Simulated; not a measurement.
A 4-atom cell of BP (P6_3mc) from a materials database, relaxed with r2SCAN in a plane-wave code. It is hexagonal, P6_3mc (No. 186); conventional cell a = 3.191 Å, c = 5.295 Å, 11.67 Å³ an atom. B is surrounded by 4 P at 1.96–1.98 Å; P is surrounded by 4 B at 1.96–1.98 Å.

The axes x, y and z are those of this cell:
```
CELL_PARAMETERS angstrom
3.19082 0.00000 0.00000
-1.59541 2.76333 0.00000
0.00000 0.00000 5.29537
ATOMIC_POSITIONS crystal
B 0.66667 0.33333 0.50043
B 0.33333 0.66667 0.00043
P 0.66667 0.33333 0.87457
P 0.33333 0.66667 0.37457
```

Unstrained: The PBE gap is indirect, 1.038 eV (Γ to K), below the direct gap of 2.745 eV at Γ. The r2SCAN gap is indirect, 1.192 eV (Γ to K), below the direct gap of 2.902 eV at Γ. With HSE06 the valence top lies at Γ and the conduction bottom at K, 1.701 eV higher; the smallest vertical gap, at Γ, is 3.625 eV. Meshes: PBE 12×12×6, r2SCAN 12×12×6, HSE06 6×6×4. Strains are changes of length per length. After each strain the atoms were relaxed again with r2SCAN within the symmetry that the strain leaves, so tilts or polar shifts that break it weren't tested; points keep the names that they have in the unstrained zone. No spin polarisation and no zero-point or thermal motion.

**Question.** Apply uniaxial +5.21 % along x, other directions held. How far does the gap move, against the unstrained cell?

**Answer.** PBE: the gap goes from 1.038 to 0.414 eV (-0.624 eV); the edges move from Γ → K to Γ → M [(0, 1/2, 0)]; the M points, equivalent before, split by 819 meV, and the conduction bottom lies at those like (0, 1/2, 0); with r2SCAN the top three valence levels at Γ, grouped 2+1 from the top over 468 meV, become 1+1+1 over 481 meV. r2SCAN: the gap goes from 1.192 to 0.541 eV (-0.651 eV); the edges move from Γ → K to Γ → M [(0, 1/2, 0)]; the M points, equivalent before, split by 867 meV, and the conduction bottom lies at those like (0, 1/2, 0). HSE06: the gap goes from 1.701 to 1.096 eV (-0.605 eV); the edges move from Γ → K to Γ → M [(0, 1/2, 0)]; the M points, equivalent before, split by 856 meV, and the conduction bottom lies at those like (0, 1/2, 0). The r2SCAN energy rises by 38.1 meV an atom.

**Question.** Apply isotropic -3.7 % on every length. How far does the gap move, against the unstrained cell?

**Answer.** PBE: the gap goes from 1.038 to 0.493 eV (-0.545 eV); with r2SCAN the top three valence levels at Γ, grouped 2+1 from the top over 468 meV, become 2+1 over 589 meV. r2SCAN: the gap goes from 1.192 to 0.647 eV (-0.545 eV). HSE06: the gap goes from 1.701 to 1.127 eV (-0.574 eV). The r2SCAN energy rises by 84.5 meV an atom.

**Question.** Estimate what uniaxial +5.4 % along y, other directions held does to the gap.

**Answer.** PBE: the gap goes from 1.038 to 0.643 eV (-0.395 eV); the edges move from Γ → K to Γ → M [(1/2, 0, 0)]; with r2SCAN the top three valence levels at Γ, grouped 2+1 from the top over 468 meV, become 1+1+1 over 515 meV. r2SCAN: the gap goes from 1.192 to 0.784 eV (-0.408 eV); the edges move from Γ → K to Γ → M [(1/2, 0, 0)]. HSE06: the gap goes from 1.701 to 1.336 eV (-0.365 eV); the edges move from Γ → K to Γ → M [(1/2, 0, 0)]. The r2SCAN energy rises by 41.4 meV an atom.

**Question.** Estimate what uniaxial +5.25 % along z, other directions held does to the gap.

**Answer.** PBE: the gap goes from 1.038 to 1.148 eV (+0.110 eV); with r2SCAN the top three valence levels at Γ, grouped 2+1 from the top over 468 meV, become 2+1 over 664 meV. r2SCAN: the gap goes from 1.192 to 1.304 eV (+0.112 eV). HSE06: the gap goes from 1.701 to 1.829 eV (+0.128 eV). The r2SCAN energy rises by 42.5 meV an atom.

The meshes of the hybrids are coarse, so their gaps aren't converged to the digits shown.

The splittings at Γ are without spin-orbit coupling, which regroups them where it is of like size or larger.

Wall-clock times with 4 atoms in the input: PBE single point (5 runs), 4 to 8.2 s each; r2SCAN single point (5 runs), 7 to 16 s each; HSE06 single point (5 runs), 68 s to 1.8 min each. They ran on 4 threads of Intel Xeon at 2.5 GHz (Skylake/Cascade Lake). Launch command: `dft run input.yaml --threads 4 --pin off --max-ram 4608MiB --backend cpu --events-out ev --progress --plain --runs-dir out`. This isn't a like-for-like benchmark. The hosts were shared with other jobs. The program was a development build.
